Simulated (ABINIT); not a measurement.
# In2Pt (Damiaoite) (Fm-3m) in ABINIT: convergence with pawecutdg

Aim: find how far pawecutdg must go before the results for In2Pt (Damiaoite) settle, at LDA. This setting moves, with any that are tied to it; all else stays.

All numbers are computed with ABINIT 10.8.3 (patched build); they aren't measurements. Logs are shortened: lines on timing, memory, paths and dates and some standing lists are left out, and cuts for length are marked. The log counts tension as positive stress, the text compression.

## Step 1: The crystal as given

The structure is cubic, space group Fm-3m (No. 225). The conventional cell has a = 6.364 Å, b = 6.364 Å, c = 6.364 Å, α = 90.00°, β = 90.00°, γ = 90.00°. Pt (site symmetry m-3m) is surrounded by 8 In at 2.76 Å. In (site symmetry -43m) is surrounded by 4 Pt at 2.76 Å.

## Step 2: With pawecutdg 16 Ha

File run.abi:

```
# Pseudopotentials
pp_dirpath "./"
pseudos "Pt.LDA_PW-JTH.xml, In.LDA_PW-JTH_sp.xml"

# Structure
acell 3*1.0
rprim
     0.0000000000     6.0131085286     6.0131085286
     6.0131085286     0.0000000000     6.0131085286
     6.0131085286     6.0131085286     0.0000000000
ntypat 2
znucl 78 49
natom 3
typat 1 2 2
xred
     0.0000000000     0.0000000000     0.0000000000
     0.7500000000     0.7500000000     0.7500000000
     0.2500000000     0.2500000000     0.2500000000

# Plane-wave basis
ecut 16.0
pawecutdg 16.0

# k points
kptopt 1
ngkpt 7 7 7
nshiftk 1
shiftk 0.0 0.0 0.0

# Exchange and correlation
ixc 7

# Bands and occupations
nband 12
occopt 7
tsmear 0.1 eV

# SCF cycle
nstep 100
tolvrs 1.0e-9

# Output
iomode 3
prtwf 0
prtden 0
prteig 0
prtebands 0
enunit 1
```

Potentials or basis: JTH PAW LDA v2.0 sp.

The run is started by

```bash
> abinit run.abi > log 2>&1
```

run.abo:

```text
.Version 10.8.3 of ABINIT
 Symmetries : space group Fm -3 m (#225); Bravais cF (face-center cubic)
================================================================================
 Values of the parameters that define the memory need of the present run
     intxc =       0    ionmov =       0      iscf =      17    lmnmax =      18
     lnmax =       6     mgfft =      32  mpssoang =       3    mqgrid =    3001
     natom =       3  nloc_mem =       2    nspden =       1   nspinor =       1
    nsppol =       1      nsym =      48    n1xccc =       1    ntypat =       2
    occopt =       7   xclevel =       1
       mpw =        1344          nfft =       32768          nkpt =          20
 PAW method is used; the additional fine FFT grid is defined by:
   mgfftf=        32    nfftf =     32768
================================================================================
================================================================================

--------------------------------------------------------------------------------
------------- Echo of variables that govern the present computation ------------
--------------------------------------------------------------------------------
 -outvars: echo values of preprocessed input variables --------
            acell      1.0000000000E+00  1.0000000000E+00  1.0000000000E+00 Bohr
              amu      1.95080000E+02  1.14820000E+02
             ecut      1.60000000E+01 Hartree
           enunit           1
              ixc           7
         kptrlatt        7    0    0      0    7    0      0    0    7
          kptrlen      5.95267374E+01
            natom           3
            nband          12
            ngfft          32      32      32
          ngfftdg          32      32      32
             nkpt          20
            nstep         100
             nsym          48
           ntypat           2
           occopt           7
        pawecutdg      1.60000000E+01 Hartree
           prtden           0
        prtebands           0
           prteig           0
            prtwf           0
            rprim      0.0000000000E+00  6.0131085286E+00  6.0131085286E+00
                       6.0131085286E+00  0.0000000000E+00  6.0131085286E+00
                       6.0131085286E+00  6.0131085286E+00  0.0000000000E+00
          spgroup         225
           tolvrs      1.00000000E-09
           tsmear      3.67493222E-03 Hartree
            typat      1  2  2
           useylm           1
           xangst      0.0000000000E+00  0.0000000000E+00  0.0000000000E+00
                       4.7729999968E+00  4.7729999968E+00  4.7729999968E+00
                       1.5909999989E+00  1.5909999989E+00  1.5909999989E+00
            xcart      0.0000000000E+00  0.0000000000E+00  0.0000000000E+00
                       9.0196627929E+00  9.0196627929E+00  9.0196627929E+00
                       3.0065542643E+00  3.0065542643E+00  3.0065542643E+00
             xred      0.0000000000E+00  0.0000000000E+00  0.0000000000E+00
                       7.5000000000E-01  7.5000000000E-01  7.5000000000E-01
                       2.5000000000E-01  2.5000000000E-01  2.5000000000E-01
            znucl       78.00000   49.00000

[... 138 lines left out ...]
    2       0.000000000000      0.000000000000      0.000000000000
    3       0.000000000000      0.000000000000      0.000000000000

 cartesian coordinates (angstrom) at end:
    1      0.00000000000000     0.00000000000000     0.00000000000000
    2      4.77299999679433     4.77299999679433     4.77299999679433
    3      1.59099999893144     1.59099999893144     1.59099999893144

 cartesian forces (hartree/bohr) at end:
    1     -0.00000000000000    -0.00000000000000    -0.00000000000000
    2     -0.00000000000000    -0.00000000000000    -0.00000000000000
    3     -0.00000000000000    -0.00000000000000    -0.00000000000000
 frms,max,avg= 0.0000000E+00 0.0000000E+00   0.000E+00  0.000E+00  0.000E+00 h/b

 cartesian forces (eV/Angstrom) at end:
    1     -0.00000000000000    -0.00000000000000    -0.00000000000000
    2     -0.00000000000000    -0.00000000000000    -0.00000000000000
    3     -0.00000000000000    -0.00000000000000    -0.00000000000000
 frms,max,avg= 0.0000000E+00 0.0000000E+00   0.000E+00  0.000E+00  0.000E+00 e/A
 length scales=  1.000000000000  1.000000000000  1.000000000000 bohr
              =  0.529177210544  0.529177210544  0.529177210544 angstroms
 Fermi (or HOMO) energy (eV) =   2.34960   Average Vxc (eV)= -10.71957
 Eigenvalues (   eV  ) for nkpt=  20  k points:
 kpt#   1, nband= 12, wtk=  0.00292, kpt=  0.0000  0.0000  0.0000 (reduced coord)
  -7.65696   -1.89099   -1.89099   -1.89099   -0.50011   -0.50011    3.27279    6.85653
   6.85653    6.85743    7.17666    7.17666
 prteigrs : prtvol=0 or 1, do not print more k-points.

--- !EnergyTerms
iteration_state     : {dtset: 1, }
comment             : Components of total free energy in Hartree
kinetic             :  9.07108891112854E+00
hartree             :  7.40950782659428E+00
xc                  : -1.03995460652630E+01
Ewald energy        : -2.73095533679392E+01
psp_core            :  3.11847023530923E+00
local_psp           : -2.20384334976700E+01
PAW spherical_terms :  8.63513587270516E+00
internal            : -3.15133300851349E+01
'-kT*entropy'       : -2.64144534492561E-04
total_energy        : -3.15135942296694E+01
total_energy_eV     : -8.57528584582653E+02
...

--- !EnergyTermsDC
iteration_state     : {dtset: 1, }
comment             : '"Double-counting" decomposition of free energy'
band_energy         : -8.58957941048236E-01
Ewald energy        : -2.73095533679392E+01
psp_core            :  3.11847023530923E+00
xc_dc               : -1.17413117533912E+01
PAW spherical_terms :  5.27797022719825E+00
internal            : -3.15133825998711E+01
'-kT*entropy'       : -2.64144534492561E-04
total_energy_dc     : -3.15136467444056E+01
total_energy_dc_eV  : -8.57530013581423E+02
...

--- !EnergyTermsWithPAWCore
iteration_state     : {dtset: 1, }
comment             : 'Components of total free energy, including PAW core contributions'
Total energy        : -3.01566972876222E+04
Total energy DC     : -3.01566973401370E+04
Total energy (eV)   : -8.20605537796616E+05
Total energy DC (eV): -8.20605539225615E+05
...

 Cartesian components of stress tensor (hartree/bohr^3)
  sigma(1 1)=  3.95538307E-05  sigma(3 2)=  0.00000000E+00
  sigma(2 2)=  3.95538307E-05  sigma(3 1)=  0.00000000E+00
  sigma(3 3)=  3.95538307E-05  sigma(2 1)=  0.00000000E+00

-Cartesian components of stress tensor (GPa)         [Pressure= -1.1637E+00 GPa]
- sigma(1 1)=  1.16371388E+00  sigma(3 2)=  0.00000000E+00
- sigma(2 2)=  1.16371388E+00  sigma(3 1)=  0.00000000E+00
- sigma(3 3)=  1.16371388E+00  sigma(2 1)=  0.00000000E+00

== END DATASET(S) ==============================================================
================================================================================

 -outvars: echo values of variables after computation  --------
            acell      1.0000000000E+00  1.0000000000E+00  1.0000000000E+00 Bohr
           etotal     -3.1513646744E+01
            fcart     -0.0000000000E+00 -0.0000000000E+00 -0.0000000000E+00
                      -0.0000000000E+00 -0.0000000000E+00 -0.0000000000E+00
                      -0.0000000000E+00 -0.0000000000E+00 -0.0000000000E+00
            rprim      0.0000000000E+00  6.0131085286E+00  6.0131085286E+00
                       6.0131085286E+00  0.0000000000E+00  6.0131085286E+00
                       6.0131085286E+00  6.0131085286E+00  0.0000000000E+00
           strten      3.9553830668E-05  3.9553830668E-05  3.9553830668E-05
                       0.0000000000E+00  0.0000000000E+00  0.0000000000E+00
           xangst      0.0000000000E+00  0.0000000000E+00  0.0000000000E+00
                       4.7729999968E+00  4.7729999968E+00  4.7729999968E+00
                       1.5909999989E+00  1.5909999989E+00  1.5909999989E+00
             xred      0.0000000000E+00  0.0000000000E+00  0.0000000000E+00
                       7.5000000000E-01  7.5000000000E-01  7.5000000000E-01
                       2.5000000000E-01  2.5000000000E-01  2.5000000000E-01
 Calculation completed.
```

Run time: 13 s. Hardware: 1 thread of Arm Neoverse V2, shared host; peak memory 0.08 GiB.

What came out:

```yaml
Free_energy: -857.5300 eV
Pressure: -1.2 GPa
Band_gap_on_the_k_mesh: none (metal or under the smearing width)
```

## Step 3: With pawecutdg 19.2

Edit run.abi of step 2 so:

```diff
@@ -21,3 +21,3 @@
 ecut 16.0
-pawecutdg 16.0
+pawecutdg 19.2
```

Potentials or basis: JTH PAW LDA v2.0 sp.

The run is started by

```bash
> abinit run.abi > log 2>&1
```

Wall time 14 s (1 thread of Arm Neoverse V2, shared host); peak memory 0.09 GiB.

It converged, with:

| Property | Result |
| --- | --- |
| Free energy | -857.5301 eV |
| Pressure | -1.2 GPa |
| Band gap on the k mesh | none (metal or under the smearing width) |

## Step 4: With pawecutdg 24

Edit run.abi of step 3 so:

```diff
@@ -21,3 +21,3 @@
 ecut 16.0
-pawecutdg 19.2
+pawecutdg 24.0
```

The run is started by

```bash
> abinit run.abi > log 2>&1
```

Run time: 14 s. Hardware: 1 thread of Arm Neoverse V2, shared host; peak memory 0.1 GiB.

The run converged. Its results:

```yaml
Free_energy: -857.5301 eV
Pressure: -1.2 GPa
Band_gap_on_the_k_mesh: none (metal or under the smearing width)
```

## Step 5: With pawecutdg 28.8

Edit run.abi of step 4 so:

```diff
@@ -21,3 +21,3 @@
 ecut 16.0
-pawecutdg 24.0
+pawecutdg 28.8
```

The run is started by

```bash
> abinit run.abi > log 2>&1
```

Run time: 14 s. Hardware: 1 thread of Arm Neoverse V2, shared host; peak memory 0.11 GiB.

The run converged. Its results:

- Free energy: -857.5300 eV
- Pressure: -1.2 GPa
- Band gap on the k mesh: none (metal or under the smearing width)

## Step 6: With pawecutdg 35.2

Edit run.abi of step 5 so:

```diff
@@ -21,3 +21,3 @@
 ecut 16.0
-pawecutdg 28.8
+pawecutdg 35.2
```

Potentials or basis: JTH PAW LDA v2.0 sp.

The run is started by

```bash
> abinit run.abi > log 2>&1
```

Wall time 15 s (1 thread of Arm Neoverse V2, shared host); peak memory 0.11 GiB.

Results (log left out):

* Free energy: -857.5300 eV
* Pressure: -1.2 GPa
* Band gap on the k mesh: none (metal or under the smearing width)

## Step 7: With pawecutdg 43.2

Edit run.abi of step 6 so:

```diff
@@ -21,3 +21,3 @@
 ecut 16.0
-pawecutdg 35.2
+pawecutdg 43.2
```

The run is started by

```bash
> abinit run.abi > log 2>&1
```

Run time: 15 s. Hardware: 1 thread of Arm Neoverse V2, shared host; peak memory 0.14 GiB.

The run converged. Its results:

- Free energy: -857.5300 eV
- Pressure: -1.2 GPa
- Band gap on the k mesh: none (metal or under the smearing width)

## Step 8: With pawecutdg 52.8

Edit run.abi of step 7 so:

```diff
@@ -21,3 +21,3 @@
 ecut 16.0
-pawecutdg 43.2
+pawecutdg 52.8
```

The run is started by

```bash
> abinit run.abi > log 2>&1
```

Run time: 16 s. Hardware: 1 thread of Arm Neoverse V2, shared host; peak memory 0.16 GiB.

It converged, with:

| Property | Result |
| --- | --- |
| Free energy | -857.5300 eV |
| Pressure | -1.2 GPa |
| Band gap on the k mesh | none (metal or under the smearing width) |

## Step 9: The series at a glance

```csv
pawecutdg,"energy less the tightest run, at zero smearing (meV/atom)",SCF cycles,CPU time (s),peak memory (GiB)
16 Ha,0.00,17,13,0.08
19.2,-0.02,18,14,0.09
24,-0.03,18,14,0.1
28.8,-0.01,18,14,0.11
35.2,0.00,19,15,0.11
43.2,0.00,19,15,0.14
52.8,0.00,20,16,0.16
```

Against the tightest run, the energy stays within 1 meV/atom from 16 Ha on. The tightest run that finished is the yardstick and may itself not be fully converged.

Caveats: this set keeps more shells in the core, which shifts pressures and gaps; the atomic spheres overlap.
